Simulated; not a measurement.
# TaSb2 (C2/m): zero-pressure volume and bulk modulus with PBEsol

The task here is to estimate one member of a computed series from the others.

Method: DFT PBEsol, scalar-relativistic, plane waves, PAW.

1 further run of the same task is left out (set aside as unsound or not needed). Runs told in other sessions of the task aren't counted.

### Starting point

It takes space group C2/m (No. 12, monoclinic). The conventional cell has a = 10.321 Å, b = 3.680 Å, c = 8.361 Å, α = 90.00°, β = 120.52°, γ = 90.00°. Sb (site symmetry m) has 3 Sb at 2.81 to 3.06 Å and 3 Ta at 2.86 to 2.91 Å in its first shell of neighbours. Around Sb (site symmetry m) lie 5 Ta at 2.93 to 3.00 Å and 3 Sb at 3.32 to 3.34 Å. Ta (site symmetry m) is surrounded by 8 Sb at 2.86 to 3.00 Å and 1 Ta at 3.10 Å.

Structure file:

```xyz
6
Lattice="5.1603 -1.8399 0.0065 5.1603 1.8399 0.0065 -4.2553 0.0000 7.1974" Properties=species:S:1:pos:R:3 pbc="T T T"
Sb   -0.7466    0.0000    3.8497
Sb    6.8120    0.0000    3.3607
Sb    3.6988    0.0000    0.8188
Sb    2.3666    0.0000    6.3916
Ta    5.3135    0.0000    5.8534
Ta    0.7519    0.0000    1.3570
```

At PBE, an earlier run found 0.97 GPa for this cell of 22.795 Å³/atom (8×8×4 mesh), metallic.

The first run:

input.yaml reads:

```yaml
crystal:
  lattice:
    - [5.1603469992, -1.8398808704, 0.0065193458]
    - [5.1603469992, 1.8398808704, 0.0065193458]
    - [-4.2552982119, 0.0, 7.1973676784]
  atoms:
    - { symbol: Sb, position: [0.1480818211, 0.1480818211, 0.5346073575] }
    - { symbol: Sb, position: [0.8519181789, 0.8519181789, 0.4653926425] }
    - { symbol: Sb, position: [0.4049933108, 0.4049933108, 0.1130307447] }
    - { symbol: Sb, position: [0.5950066892, 0.5950066892, 0.8869692553] }
    - { symbol: Ta, position: [0.8495281514, 0.8495281514, 0.8117367151] }
    - { symbol: Ta, position: [0.1504718486, 0.1504718486, 0.1882632849] }
basis:
  ecutwfc: 420
  ecutrho_ratio: 4
kpoints:
  mp_grid: { grid: [8, 8, 4] }
hamiltonian:
  xc: pbesol
scf:
  occupations: { method: gaussian, width: 0.05 }
output:
  forces: true
  stress: true
  eigenvalues: true
relax:
  f_tol: 0.02
  max_steps: 40
  cell: { stress_tol: 0.2, fix: [volume] }
```

Started as:

```console
$ dft run input.yaml --threads 4 --pin off --max-ram 8192MiB --backend cpu --events-out ev --progress --plain --runs-dir out
```

Steps of the session up to this table: At the given cell; Stepping to 22.314 Å³/atom; Stepping to 22.113 Å³/atom; Volume × 0.98 of the new zero; Volume × 1.02 of the new zero; Volume × 0.96 of the new zero; Volume × 1.04 of the new zero.

One table of the session follows, with a row left open; its other results are not shown here.

It belongs to the step «Energy and pressure against volume». 

```
volume (Å³/atom)  energy (meV/atom)  pressure (GPa)
          21.228              13.36            5.02
          21.670                  ?               ?
          22.113               0.00            0.00
          22.555               2.98           -2.11
          22.997              11.49           -4.00
```

**Question.** Estimate the row for volume (Å³/atom) = 21.670.

Worked estimate for «energy (meV/atom)». A straight line through the neighbours (21.228, 13.36) and (22.113, 0.00) gives 13.36 + (0.00 − 13.36) × (21.670 − 21.228) / (22.113 − 21.228) = 6.69; a parabola fitted to 3 rows on both sides gives 3.47.

The run gave: energy (meV/atom): 3.22; pressure (GPa): 2.37. In «energy (meV/atom)» the line misses by +3.47 and the parabola by +0.25.

Wall time of the runs with 6 atoms in the input, where recorded: PBEsol fixed-volume relaxation (7 runs), 31 to 34 s each; PBE fixed-volume relaxation, 35 s. They ran on 4 threads of Arm Neoverse V1. The times give a sense of scale, and aren't a controlled comparison. The hosts were shared with other jobs. The program was a development build.
